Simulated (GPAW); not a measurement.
# ZrS (Fm-3m) in GPAW: notebook

One crystal, ZrS, is run at these levels: PBE; tasks: single point.

Everything below comes from runs of GPAW 26.7.0. Logs are shortened: lines on timing, memory, paths and dates and some standing lists are left out, and cuts for length are marked. The log counts tension as positive stress, the text compression.

## Step 1: Starting point

It takes space group Fm-3m (No. 225, cubic). Conventional cell: a = 5.250 Å, b = 5.250 Å, c = 5.250 Å, α = 90.00°, β = 90.00°, γ = 90.00°. Zr (site symmetry m-3m) has 6 S at 2.62 Å as nearest neighbours. Around S (site symmetry m-3m) lie 6 Zr at 2.62 Å.

## Step 2: Single point, PBE

run.py reads:

```python
from ase import Atoms
from ase.dft.bandgap import bandgap
from ase.io import write
from ase.units import Bohr, GPa
from gpaw import GPAW, PW
from gpaw.elf import elf_from_dft_calculation

atoms = Atoms(['Zr', 'S'],
              cell=[[0.0, 2.625, 2.625],
                    [2.625, 0.0, 2.625],
                    [2.625, 2.625, 0.0]],
              scaled_positions=[[0.0, 0.0, 0.0],
                                [0.5, 0.5, 0.5]],
              pbc=True)

calc = GPAW(mode=PW(600),
            xc='PBE',
            kpts={'size': (9, 9, 9), 'gamma': True},
            occupations={'name': 'methfessel-paxton', 'order': 0, 'width': 0.016},
            nbands=19,
            convergence={'density': 1e-05, 'energy': 1e-05},
            maxiter=150,
            txt='gpaw.txt')
atoms.calc = calc
energy = atoms.get_potential_energy()
forces = atoms.get_forces()
stress = atoms.get_stress()
calc.write('gs.gpw')
write('result.traj', atoms)
print(f'Energy: {energy:.6f} eV')
print('Forces (eV/A):')
print(forces.round(4))
print('Stress (GPa):', (stress / GPa).round(3))
print('Fermi level:', round(calc.get_fermi_level(), 4), 'eV')
print(f'Gap: {bandgap(calc)[0]:.4f} eV, direct: {bandgap(calc, direct=True)[0]:.4f} eV')

# fields on the real-space grid
write('density.cube', atoms, data=calc.get_pseudo_density() * Bohr**3)
write('potential.cube', atoms, data=calc.get_electrostatic_potential())
write('elf.cube', atoms, data=elf_from_dft_calculation(calc).data)
```

Potentials or basis: GPAW PAW data sets (gpaw-data 1.2.1), pw.

On the command line:

```console
$ OMP_NUM_THREADS=1 python run.py
```

gpaw.txt:

```text
__  _  _
 | _ |_)|_||  |
 |__||  | ||/\| - 26.7.0

Input parameters:
  mode=PW(ecut=600.0),
  convergence={'density': 1e-05, 'energy': 1e-05},
  kpts=MonkhorstPack(size=(9, 9, 9), gamma=True),
  maxiter=150,
  nbands=19,
  occupations=Occupations(name='methfessel-paxton', order=0, width=0.016),
  xc=XC(name='PBE')

Diagonalizing LCAO Hamiltonian
Converting LCAO to pw mode

               S

       Zr

Atoms  # Å, Bohr magnetons
|   | symbol |        x |        y |        z |    initial magnetic moments |
|---|--------|----------|----------|----------|-----------------------------|
| 0 |     Zr | 0.000000 | 0.000000 | 0.000000 | ( 0.0000,  0.0000,  0.0000) |
| 1 |      S | 2.625000 | 2.625000 | 2.625000 | ( 0.0000,  0.0000,  0.0000) |

Unit cell  # Å
| periodic |        x |        y |        z |  lengths |    angles |
|----------|----------|----------|----------|----------|-----------|
|      yes | 0.000000 | 2.625000 | 2.625000 | 3.712311 | 60.000000 |
|      yes | 2.625000 | 0.000000 | 2.625000 | 3.712311 | 60.000000 |
|      yes | 2.625000 | 2.625000 | 0.000000 | 3.712311 | 60.000000 |

Number of symmetries: 48
Symmetry operations  # r_c * U_cc + t_c -> r_c
|    | kind |            matrix            |
|----|------|------------------------------|
|  0 |  σ   |  1, 0, 0,  1, 0,-1,  1,-1, 0 |
|  1 |  C2  |  1, 0, 0,  1,-1, 0,  1, 0,-1 |
|  2 |  E   |  1, 0, 0,  0, 1, 0,  0, 0, 1 |
|  3 |  σ   |  1, 0, 0,  0, 0, 1,  0, 1, 0 |
|  4 |  C4  |  1, 0,-1,  1, 0, 0,  1,-1, 0 |
|  5 |  S6  |  1, 0,-1,  1,-1, 0,  1, 0, 0 |
|  6 |  σ   |  1, 0,-1,  0, 1,-1,  0, 0,-1 |
|  7 |  C3  |  1, 0,-1,  0, 0,-1,  0, 1,-1 |
|  8 |  S6  |  1,-1, 0,  1, 0, 0,  1, 0,-1 |
|  9 |  C4  |  1,-1, 0,  1, 0,-1,  1, 0, 0 |
| 10 |  C3  |  1,-1, 0,  0,-1, 1,  0,-1, 0 |
| 11 |  σ   |  1,-1, 0,  0,-1, 0,  0,-1, 1 |
| 12 |  σ   |  0, 1, 0,  1, 0, 0,  0, 0, 1 |
| 13 |  C4  |  0, 1, 0,  0, 1,-1, -1, 1, 0 |
| 14 |  C3  |  0, 1, 0,  0, 0, 1,  1, 0, 0 |
| 15 |  S6  |  0, 1, 0, -1, 1, 0,  0, 1,-1 |
| 16 |  C2  |  0, 1,-1,  1, 0,-1,  0, 0,-1 |
| 17 |  σ   |  0, 1,-1,  0, 1, 0, -1, 1, 0 |
| 18 |  S4  |  0, 1,-1,  0, 0,-1,  1, 0,-1 |
| 19 |  C4  |  0, 1,-1, -1, 1, 0,  0, 1, 0 |
| 20 |  C3  |  0, 0, 1,  1, 0, 0,  0, 1, 0 |
| 21 |  σ   |  0, 0, 1,  0, 1, 0,  1, 0, 0 |
| 22 |  S6  |  0, 0, 1,  0,-1, 1, -1, 0, 1 |
| 23 |  C4  |  0, 0, 1, -1, 0, 1,  0,-1, 1 |
| 24 |  S4  |  0, 0,-1,  1, 0,-1,  0, 1,-1 |
| 25 |  C3  |  0, 0,-1,  0, 1,-1,  1, 0,-1 |
| 26 |  C2  |  0, 0,-1,  0,-1, 0, -1, 0, 0 |
| 27 |  S6  |  0, 0,-1, -1, 0, 0,  0,-1, 0 |
| 28 |  S4  |  0,-1, 1,  1,-1, 0,  0,-1, 0 |
| 29 |  C4  |  0,-1, 1,  0, 0, 1, -1, 0, 1 |
| 30 |  C2  |  0,-1, 1,  0,-1, 0,  1,-1, 0 |
| 31 |  σ   |  0,-1, 1, -1, 0, 1,  0, 0, 1 |
| 32 |  C3  |  0,-1, 0,  1,-1, 0,  0,-1, 1 |
| 33 |  S6  |  0,-1, 0,  0, 0,-1, -1, 0, 0 |
| 34 |  S4  |  0,-1, 0,  0,-1, 1,  1,-1, 0 |
| 35 |  C2  |  0,-1, 0, -1, 0, 0,  0, 0,-1 |
| 36 |  C2  | -1, 1, 0,  0, 1, 0,  0, 1,-1 |
| 37 |  S6  | -1, 1, 0,  0, 1,-1,  0, 1, 0 |
| 38 |  S4  | -1, 1, 0, -1, 0, 1, -1, 0, 0 |
| 39 |  C3  | -1, 1, 0, -1, 0, 0, -1, 0, 1 |
| 40 |  S6  | -1, 0, 1,  0, 0, 1,  0,-1, 1 |
| 41 |  C2  | -1, 0, 1,  0,-1, 1,  0, 0, 1 |
| 42 |  C3  | -1, 0, 1, -1, 1, 0, -1, 0, 0 |
| 43 |  S4  | -1, 0, 1, -1, 0, 0, -1, 1, 0 |
| 44 |  C2  | -1, 0, 0,  0, 0,-1,  0,-1, 0 |
| 45 |  i   | -1, 0, 0,  0,-1, 0,  0, 0,-1 |
| 46 |  σ   | -1, 0, 0, -1, 1, 0, -1, 0, 1 |
| 47 |  C2  | -1, 0, 0, -1, 0, 1, -1, 1, 0 |

BZ-sampling:
  Number of BZ points: 729
  Number of IBZ points: 35

  Monkhorst-Pack size: [9, 9, 9]
  Monkhorst-Pack shift: [0, 0, 0]

K-points  # in reciprocal-cell coordinates
|     |                                coordinates |     weight |
|-----|--------------------------------------------|------------|
|   0 | (  0.00000000,   0.00000000,   0.00000000) | 0.00137174 |
|   1 | (  0.11111111,   0.11111111,   0.00000000) | 0.00823045 |
|   2 | (  0.11111111,   0.11111111,   0.11111111) | 0.01097394 |
|   3 | (  0.22222222,   0.11111111,   0.11111111) | 0.01646091 |
|   4 | (  0.22222222,   0.22222222,   0.00000000) | 0.00823045 |
|   5 | (  0.22222222,   0.22222222,   0.11111111) | 0.03292181 |
|   6 | (  0.22222222,   0.22222222,   0.22222222) | 0.01097394 |
|   7 | (  0.33333333,   0.22222222,   0.11111111) | 0.03292181 |
|   8 | (  0.33333333,   0.22222222,   0.22222222) | 0.03292181 |
|   9 | (  0.33333333,   0.33333333,  -0.33333333) | 0.01646091 |
| ... |                                            |            |
|  34 | (  0.44444444,   0.44444444,   0.44444444) | 0.01097394 |

Plane wave coefficients: 1243
Cutoff: 600.0 eV

Spin-components: 1 (collinear spins)
Bands:           19
Projectors:      11
Spin-degeneracy: 2
Datatype:        complex128

Parallelization:
  kpt:    1
  domain: 1
  band:   1

Density:
  Valence electrons: 18.0
  Components: 1
  Grid points: [21 21 21]
  Charge: 0.0  # |e|

Potential:
  Grid points: [21 21 21]

species:
  Zr:
    name:    Zirconium
    Z:       40.0
    valence: 12
    core:    28
    charge:  0.0  # [|e|]
    compensation charges:
      type: gauss
      rc: 0.40  # [Å]
      lmax: 2
    cutoffs:
      filter: 2.39  # [Å]
      core: 1.59  # [Å]
    projectors
    | kind |    occ | energy [eV] | rcut [Å] |
    |------|--------|-------------|----------|
    |   4s |  2.000 |     -54.478 |    1.323 |
    |   5s |  2.000 |      -4.438 |    1.323 |
    |   4p |  6.000 |     -32.467 |    1.334 |
    |   5p |  0.000 |      -1.470 |    1.334 |
    |   4d |  2.000 |      -3.600 |    1.244 |
    |    d |        |      23.611 |    1.244 |

    Using partial waves for Zr as LCAO basis

  S:
    name:    Sulfur
    Z:       16.0
    valence: 6
    core:    10
    charge:  0.0  # [|e|]
    compensation charges:
      type: gauss
      rc: 0.24  # [Å]
      lmax: 2
    cutoffs:
      filter: 1.77  # [Å]
      core: 1.66  # [Å]
    projectors
    | kind |    occ | energy [eV] | rcut [Å] |
    |------|--------|-------------|----------|
    |   3s |  2.000 |     -17.254 |    0.974 |
    |   3p |  4.000 |      -7.008 |    0.979 |
    |    s |        |       9.957 |    0.974 |
    |    p |        |      20.203 |    0.979 |
    |    d |        |       0.000 |    0.900 |

    Using partial waves for S as LCAO basis

Reference energy: -108751.191133  # eV

eigensolver:
  PPCG
  Converge bands: occupied
  niter=2

density mixing:
  MSR1-Mixer
  Pratt-step length: 0.05
  Maximum mixing coefficient: 0.75
  Old densities: 10
  SVD Regularization: 0.005
  Good broyden scale: 1.0
  Trust region scale: 1.0
  Backstep threshold: 4.0
  History deletion threshold: 6.0
  Fourier metric: weight=20.0, sigma=0.015

occupation numbers:
  Methfessel-Paxton:
    width: 0.0160  # eV
    order: 0

poisson solver:
  ecut: 4800.0  # eV

xc functional:
  name: PBE with 2 nearest neighbor stencil

convergence criteria:
- Maximum integral of absolute [dens]ity change: 1e-05 electrons / valence electron
- Maximum [total energy] change in last 3 cyles: 1e-05 eV / valence electron
- Maximum integral of absolute [eigenst]ate change: 4e-08 eV^2 / valence electron
maximum number of iterations: 150

SCF iterations
|iter     | |      energy | eigst |  dens |
|---------|-|-------------|-------|-------|
|iter:   1| |  -14.416484 | +0.33 |       |
|iter:   2| |  -14.399016 | -1.73 | -1.35 |
|iter:   3| |  -14.306756 | -1.90 | -1.39 |
|iter:   4| |  -14.310495 | -3.26 | -1.90 |
|iter:   5| |  -14.312186 | -3.77 | -2.20 |
|iter:   6| |  -14.312195 | -5.42 | -3.29 |
|iter:   7| |  -14.312196c| -6.80 | -4.06 |
|iter:   8| |  -14.312196c| -7.50c| -4.45 |
|iter:   9| |  -14.312196c| -9.15c| -5.83c|

Converged in 9 steps
Energy contributions relative to reference atoms: (reference = -108751.191133)

Energy contributions:
  Kinetic:           7.712659
  Coulomb:          -7.818738
  Zero:              0.384524
  External:          0.000000
  Xc:              -14.590371
  Entropy:          -0.000542
  Spinorbit:         0.000000
  ----------------------------
  Free energy:     -14.312467
  Extrapolated:    -14.312196

dipole moment: (-19.136472, -19.136472, -19.136472)  # |e|*Ang

Fermi level: 11.230
Eigenvalues  # (at kpt = [0.000, 0.000, 0.000])
| band index |      eig [eV] | occ [0-2] |
|------------|---------------|-----------|
|          0 |       -38.759 |     2.000 |
|        ... |               |           |
|          5 |         7.702 |     2.000 |
|          6 |         7.702 |     2.000 |
|          7 |         7.702 |     2.000 |
|          8 |         9.913 |     2.000 |
|          9 |         9.913 |     2.000 |
|         10 |         9.913 |     2.000 |
|         11 |        10.588 |     2.000 |
|         12 |        10.588 |     2.000 |
|         13 |        13.107 |     0.000 |
|         14 |        18.481 |     0.000 |
|         15 |        23.344 |     0.000 |
|         16 |        23.344 |     0.000 |
|         17 |        23.344 |     0.000 |
|         18 |        27.670 |     0.000 |

No gap
No difference between direct/indirect transitions

Forces  # eV/Ang
|       x |       y |        z |
|---------|---------|----------|
| 0.00000 | 0.00000 | -0.00000 |  # Zr   0
| 0.00000 | 0.00000 |  0.00000 |  # S    1

Stress tensor  # eV/Ang^3
|         x |         y |         z |
|-----------|-----------|-----------|
|  0.014599 | -0.000000 |  0.000000 |
| -0.000000 |  0.014599 | -0.000000 |
|  0.000000 | -0.000000 |  0.014599 |

# Writing to gs.gpw (mode='')
```

It took 15 s on 1 thread of Arm Neoverse V2, shared host; peak memory 0.15 GiB.

What came out:

```
Free energy            : -14.3125 eV
Pressure               : -2.3 GPa
Band gap on the k mesh : none (metal or under the smearing width)
```

Levels at points of the mesh, in eV from the Fermi level:
| k point | band 6 | band 7 | band 8 | band 9 | band 10 | band 11 | band 12 | band 13 |
| --- | --- | --- | --- | --- | --- | --- | --- | --- |
| (0.00, 0.00, 0.00) | -3.53 | -3.53 | -3.53 | -1.32 | -1.32 | -1.32 | -0.64 | -0.64 |

## Step 3: Single point, PBE

run.py reads:

```python
from ase.dft.bandgap import bandgap
from ase.io import read, write
from ase.units import GPa
from gpaw import GPAW, PW

atoms = read('ZrS.xyz')

calc = GPAW(mode=PW(600),
            xc='PBE',
            kpts={'size': (9, 9, 9), 'gamma': True},
            occupations={'name': 'methfessel-paxton', 'order': 0, 'width': 0.017},
            nbands=19,
            convergence={'density': 1e-05, 'energy': 1e-05},
            maxiter=150,
            txt='gpaw.txt')
atoms.calc = calc
energy = atoms.get_potential_energy()
forces = atoms.get_forces()
stress = atoms.get_stress()
calc.write('gs.gpw')
write('result.traj', atoms)
print(f'Energy: {energy:.6f} eV')
print('Forces (eV/A):')
print(forces.round(4))
print('Stress (GPa):', (stress / GPa).round(3))
print('Fermi level:', round(calc.get_fermi_level(), 4), 'eV')
print(f'Gap: {bandgap(calc)[0]:.4f} eV, direct: {bandgap(calc, direct=True)[0]:.4f} eV')
```

ZrS.xyz reads:

```xyz
2
Lattice="0.0000000000 2.6250000000 2.6250000000 2.6250000000 0.0000000000 2.6250000000 2.6250000000 2.6250000000 0.0000000000" Properties=species:S:1:pos:R:3 pbc="T T T"
Zr     0.0000000000      0.0000000000      0.0000000000
S      2.6250000000      2.6250000000      2.6250000000
```

Potentials or basis: GPAW PAW data sets (gpaw-data 1.2.1), pw.

On the command line:

```console
$ OMP_NUM_THREADS=1 python run.py
```

It took 14 s on 1 thread of Arm Neoverse V2, shared host; peak memory 0.15 GiB.

It converged, with:

* Free energy: -14.3125 eV
* Pressure: -2.3 GPa
* Band gap on the k mesh: none (metal or under the smearing width)

Levels at points of the mesh, in eV from the Fermi level:
```tsv
k point	band 7	band 8	band 9	band 10	band 11	band 12
(0.00, 0.00, 0.00)	-3.53	-3.53	-1.32	-1.32	-1.32	-0.64
```

## Step 4: Single point, PBE

Changes to run.py since step 3:

```diff
@@ -5,3 +5,3 @@
 
-atoms = read('ZrS.xyz')
+atoms = read('POSCAR')
 
@@ -10,3 +10,3 @@
             kpts={'size': (9, 9, 9), 'gamma': True},
-            occupations={'name': 'methfessel-paxton', 'order': 0, 'width': 0.017},
+            occupations={'name': 'methfessel-paxton', 'order': 0, 'width': 0.018000000000000002},
             nbands=19,
```

POSCAR reads:

```
ZrS
1.0
    0.0000000000      2.6250000000      2.6250000000
    2.6250000000      0.0000000000      2.6250000000
    2.6250000000      2.6250000000      0.0000000000
Zr S
1 1
Direct
    0.0000000000      0.0000000000      0.0000000000
    0.5000000000      0.5000000000      0.5000000000
```

Potentials or basis: GPAW PAW data sets (gpaw-data 1.2.1), pw.

On the command line:

```console
$ OMP_NUM_THREADS=1 python run.py
```

gpaw.txt:

```text
__  _  _
 | _ |_)|_||  |
 |__||  | ||/\| - 26.7.0

Input parameters:
  mode=PW(ecut=600.0),
  convergence={'density': 1e-05, 'energy': 1e-05},
  kpts=MonkhorstPack(size=(9, 9, 9), gamma=True),
  maxiter=150,
  nbands=19,
  occupations=Occupations(name='methfessel-paxton', order=0, width=0.018000000000000002),
  xc=XC(name='PBE')

Diagonalizing LCAO Hamiltonian
Converting LCAO to pw mode

               S

       Zr

Atoms  # Å, Bohr magnetons
|   | symbol |        x |        y |        z |    initial magnetic moments |
|---|--------|----------|----------|----------|-----------------------------|
| 0 |     Zr | 0.000000 | 0.000000 | 0.000000 | ( 0.0000,  0.0000,  0.0000) |
| 1 |      S | 2.625000 | 2.625000 | 2.625000 | ( 0.0000,  0.0000,  0.0000) |

Unit cell  # Å
| periodic |        x |        y |        z |  lengths |    angles |
|----------|----------|----------|----------|----------|-----------|
|      yes | 0.000000 | 2.625000 | 2.625000 | 3.712311 | 60.000000 |
|      yes | 2.625000 | 0.000000 | 2.625000 | 3.712311 | 60.000000 |
|      yes | 2.625000 | 2.625000 | 0.000000 | 3.712311 | 60.000000 |

Number of symmetries: 48
Symmetry operations  # r_c * U_cc + t_c -> r_c
|    | kind |            matrix            |
|----|------|------------------------------|
|  0 |  σ   |  1, 0, 0,  1, 0,-1,  1,-1, 0 |
|  1 |  C2  |  1, 0, 0,  1,-1, 0,  1, 0,-1 |
|  2 |  E   |  1, 0, 0,  0, 1, 0,  0, 0, 1 |
|  3 |  σ   |  1, 0, 0,  0, 0, 1,  0, 1, 0 |
|  4 |  C4  |  1, 0,-1,  1, 0, 0,  1,-1, 0 |
|  5 |  S6  |  1, 0,-1,  1,-1, 0,  1, 0, 0 |
|  6 |  σ   |  1, 0,-1,  0, 1,-1,  0, 0,-1 |
|  7 |  C3  |  1, 0,-1,  0, 0,-1,  0, 1,-1 |
[... 175 lines left out ...]
|---------|-|-------------|-------|-------|
|iter:   1| |  -14.416517 | +0.33 |       |
|iter:   2| |  -14.399048 | -1.73 | -1.35 |
|iter:   3| |  -14.306788 | -1.90 | -1.39 |
|iter:   4| |  -14.310529 | -3.26 | -1.90 |
|iter:   5| |  -14.312220 | -3.77 | -2.20 |
|iter:   6| |  -14.312229 | -5.42 | -3.29 |
|iter:   7| |  -14.312230c| -6.80 | -4.06 |
|iter:   8| |  -14.312230c| -7.50c| -4.45 |
|iter:   9| |  -14.312230c| -9.15c| -5.83c|

Converged in 9 steps
Energy contributions relative to reference atoms: (reference = -108751.191133)

Energy contributions:
  Kinetic:           7.712660
  Coulomb:          -7.818738
  Zero:              0.384523
  External:          0.000000
  Xc:              -14.590371
  Entropy:          -0.000609
  Spinorbit:         0.000000
  ----------------------------
  Free energy:     -14.312535
  Extrapolated:    -14.312230

dipole moment: (-19.136472, -19.136472, -19.136472)  # |e|*Ang

Fermi level: 11.229
Eigenvalues  # (at kpt = [0.000, 0.000, 0.000])
| band index |      eig [eV] | occ [0-2] |
|------------|---------------|-----------|
|          0 |       -38.759 |     2.000 |
|        ... |               |           |
|          5 |         7.702 |     2.000 |
|          6 |         7.702 |     2.000 |
|          7 |         7.702 |     2.000 |
|          8 |         9.913 |     2.000 |
|          9 |         9.913 |     2.000 |
|         10 |         9.913 |     2.000 |
|         11 |        10.588 |     2.000 |
|         12 |        10.588 |     2.000 |
|         13 |        13.107 |     0.000 |
|         14 |        18.481 |     0.000 |
|         15 |        23.344 |     0.000 |
|         16 |        23.344 |     0.000 |
|         17 |        23.344 |     0.000 |
|         18 |        27.670 |     0.000 |

No gap
No difference between direct/indirect transitions

Forces  # eV/Ang
|        x |        y |        z |
|----------|----------|----------|
|  0.00000 |  0.00000 | -0.00000 |  # Zr   0
| -0.00000 | -0.00000 | -0.00000 |  # S    1

Stress tensor  # eV/Ang^3
|         x |         y |         z |
|-----------|-----------|-----------|
|  0.014599 | -0.000000 |  0.000000 |
| -0.000000 |  0.014599 | -0.000000 |
|  0.000000 | -0.000000 |  0.014599 |

# Writing to gs.gpw (mode='')
```

stdout:

```text
Energy: -14.312230 eV
Forces (eV/A):
[[ 0.  0. -0.]
 [-0. -0. -0.]]
Stress (GPa): [ 2.339  2.339  2.339 -0.     0.    -0.   ]
Fermi level: 11.229 eV
Gap: 0.0000 eV, direct: 0.0000 eV
```

Run time: 15 s. Hardware: 1 thread of Arm Neoverse V2, shared host; peak memory 0.15 GiB.

Results:

```
Free energy            : -14.3125 eV
Pressure               : -2.3 GPa
Band gap on the k mesh : none (metal or under the smearing width)
```

(Part 1 of 2 ends here.)
